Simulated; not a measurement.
# Hf$_{2}$Ni, a database entry at a rescaled volume

```xyz
6
Lattice="-3.2144 3.2144 2.6357 3.2144 -3.2144 2.6357 3.2144 3.2144 -2.6357" Properties=species:S:1:pos:R:3 pbc="T T T"
Ni    0.0000    0.0000    1.3179
Ni    0.0000    0.0000    3.9536
Hf    1.0479    4.2623    0.0000
Hf    2.1665    1.0479    0.0000
Hf    2.1665   -1.0479    2.6357
Hf    1.0479    2.1665    2.6357
```

Level: PBE, spin-orbit coupling; 420 eV; 6×6×6 Γ-centred mesh; fermi-dirac occupations (width 0.1 eV); the program, fixed geometry.

The state carries no moments; the state need not be the lowest.

Question: Is the cell too large or too small?

Answer: The pressure is -1.1 GPa (compression positive), so with the atoms held at these fractions the cell would first shrink. The principal stresses -1.8, -0.7, -0.7 GPa differ, so its shape would change too.

Question: Which atom feels the largest force, and which way?

Answer: The largest is on Hf4 (and as large on other atoms): 0.12 eV/Å, components (-0.08, 0.08, 0.00). It makes 73° with the line to a nearest neighbour, Ni1 at 2.74 Å.

Question: Is it stable against the elements?

Answer: -0.34 eV an atom against the elements' usual phases (free molecules for gases, crystals otherwise, with no correction for O₂ or N₂), so it is bound against them; other compounds may still compete. Relaxing would lower it.

Question: Metal or insulator?

Answer: It is a metal on this mesh, though the bands barely overlap, with about 6.5 states/eV a cell as the mean within 0.25 eV of the Fermi level, mostly Hf d (73 %) and Ni d (14 %).

Origin: a database entry at a rescaled volume. Caveats: started without moments under time reversal, so no moment could form.

The run behind this (6 atoms in its input) took 3.4 min of wall time on 2 threads (processor not recorded). The program was a development build.
